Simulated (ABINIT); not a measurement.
Crystal: NbRh.

```xyz
2
Lattice="2.8420 0.0000 0.0000 0.0000 2.8420 0.0000 0.0000 0.0000 3.8090" Properties=species:S:1:pos:R:3 pbc="T T T"
Rh    1.4210    1.4210    1.9045
Nb    0.0000    0.0000    0.0000
```

```yaml
Program: ABINIT 10.8.3 (patched build)
Task: relaxation of cell and atoms
Functional: PBEsol
Potentials_or_basis: JTH PAW PBE v2.0
Cutoff: 435 eV
k_mesh: 9 × 9 × 7
Occupations: fermi-dirac, width 0.05 eV
Spin: no spin polarisation
```

At the start: pressure -0.9 GPa; volume 15.38 Å³/atom.

**Question.** Where does the relaxation end?

**Answer.** Over 5 steps the energy falls by 2.1 meV/atom and the volume is 15.31 Å³/atom (-0.4 %); space group P4/mmm (No. 123, to 0.05 Å).

Step by step:
```csv
step,energy change (eV),largest force (eV/Å),pressure (GPa),volume (Å³)
1,0.0000,0.0000,-0.88,30.77
2,-0.0018,0.0000,-0.29,30.68
3,-0.0040,0.0000,0.62,30.55
4,-0.0041,0.0000,0.26,30.60
5,-0.0042,0.0000,0.00,30.63
```

Final structure:
```
Rh Nb
1.0
     2.82250    0.00000    0.00000
     0.00000    2.82250    0.00000
     0.00000    0.00000    3.84458
Rh Nb
1 1
Direct
  0.50000 0.50000 0.50000
  0.00000 0.00000 0.00000
```

Caveat: the PAW data sets were made with another functional, which shifts forces and pressure a little.

Time and hardware: the PBEsol cell relaxation behind this (2 atoms in its input) took 73 s of wall time on one thread of AMD EPYC 9R45 (Zen 5). The command was `abinit run.abi > log 2>&1`. The host was shared, so the time is rough.
